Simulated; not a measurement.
Crystal: NiTe2 (Melonite).

```
Te Ni
1.0
     3.86100    0.00000    0.00000
    -1.93050    3.34372    0.00000
     0.00000    0.00000    5.29700
Te Ni
2 1
Direct
  0.66667 0.33333 0.75000
  0.33333 0.66667 0.25000
  0.00000 0.00000 0.00000
```

Base run:

| Item | Value |
| --- | --- |
| Program | unnamed code |
| Functional | PBEsol |
| Potentials or basis | built-in PAW |
| Cutoff | 420 eV (not typed: the program's choice for these potentials) |
| k mesh | 7 × 7 × 4 |
| Occupations | fermi-dirac, width 0.05 eV |
| Spin | collinear spin, ferromagnetic start |
| Starting moments | [0.0, 0.0, 0.8] μB |
| Fixed moment | 0.8 μB |

Its results: pressure -2.8 GPa; site moments Te +0.10; Ni +0.37 μB; largest force 0.110 eV/Å.

Task: The run is repeated on the same cell with these changes: fixed moment from 0.8 μB to 1.5 μB; moments at the start from [0.0, 0.0, 0.8] to [0.0, 0.0, 1.5]. What comes out?

Result: Pressure -1.4 GPa; site moments Te +0.21; Ni +0.61 μB; largest force 0.061 eV/Å.

Caveats: the total moment is fixed, so each spin has its own Fermi level; a cell with one magnetic atom can't hold antiferromagnetic order, which such compounds often take; the PAW data sets come from PBE, with cores solved anew for the run's functional, which leaves a small shift of forces and pressure; the thresholds are loose for stress.

Run times: of two timed runs behind this (PBEsol single point; inputs of 3 atoms), the shorter needed 5.1 s of wall time and the longer 5.8 s, on 2 threads of Arm Neoverse V2. Launch command: `dft run input.yaml --threads 2 --pin off --max-ram 5632MiB --backend cpu --events-out ev --progress --plain --runs-dir out`. The hosts were shared with other jobs. The program was a development build.
